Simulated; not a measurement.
Crystal: ScF3.

```
CELL_PARAMETERS angstrom
4.01245 0.00000 0.00000
0.00000 4.01245 0.00000
0.00000 0.00000 4.01245
ATOMIC_POSITIONS crystal
Sc 0.00000 0.00000 0.00000
F 0.00000 0.00000 0.50000
F 0.00000 0.50000 0.00000
F 0.50000 0.00000 0.00000
```

```yaml
Program: an electronic-structure code
Task: relaxation of cell and atoms
Functional: PBEsol
Potentials_or_basis: built-in PAW
Cutoff: "420 eV (not typed: the program's choice for these potentials)"
k_mesh: 7 × 7 × 7
Occupations: fermi-dirac, width 0.05 eV
Spin: no spin polarisation
Hubbard_terms: Sc d U = 5 eV
```

At the start: volume 16.15 Å³/atom.

How do energy, volume and symmetry change on relaxing?

It ends after 7 steps and the volume is 16.92 Å³/atom (+4.8 %); space group Pm-3m (No. 221, to 0.05 Å).

Step by step:
```
step  energy change (eV)  largest force (eV/Å)  volume (Å³)
   1              0.0000                0.0000        64.60
   2             -0.0288                0.0000        66.59
   3             -0.0294                0.0000        67.39
   4             -0.0293                0.0000        67.43
   5             -0.0425                0.0000        67.43
   6             -0.0419                0.0000        67.70
   7             -0.0425                0.0000        67.70
```

Final structure:
```
Sc F
1.0
     4.07562    0.00000    0.00000
     0.00000    4.07562    0.00000
     0.00000    0.00000    4.07562
Sc F
1 3
Direct
  0.00000 0.00000 0.00000
  0.00000 0.00000 0.50000
  0.00000 0.50000 0.00000
  0.50000 0.00000 0.00000
```

Caveat: the plane-wave basis is chosen anew once the cell has moved, so the energies of steps on either side of that aren't comparable; the pressure holds a Pulay correction of +0.5 GPa for the finite cutoff; the PAW data sets come from PBE, with cores solved anew for the run's functional, which leaves a small shift of forces and pressure.

Run time: the PBEsol+U cell relaxation behind this (4 atoms in its input) took 8.5 s of wall time on 2 threads of Arm Neoverse V1, with a peak memory of 0.34 GiB. Launch command: `dft run input.yaml --threads 2 --pin off --max-ram 5120MiB --backend cpu --events-out ev --progress --plain --runs-dir out`. The host was shared, and the program was a development build.
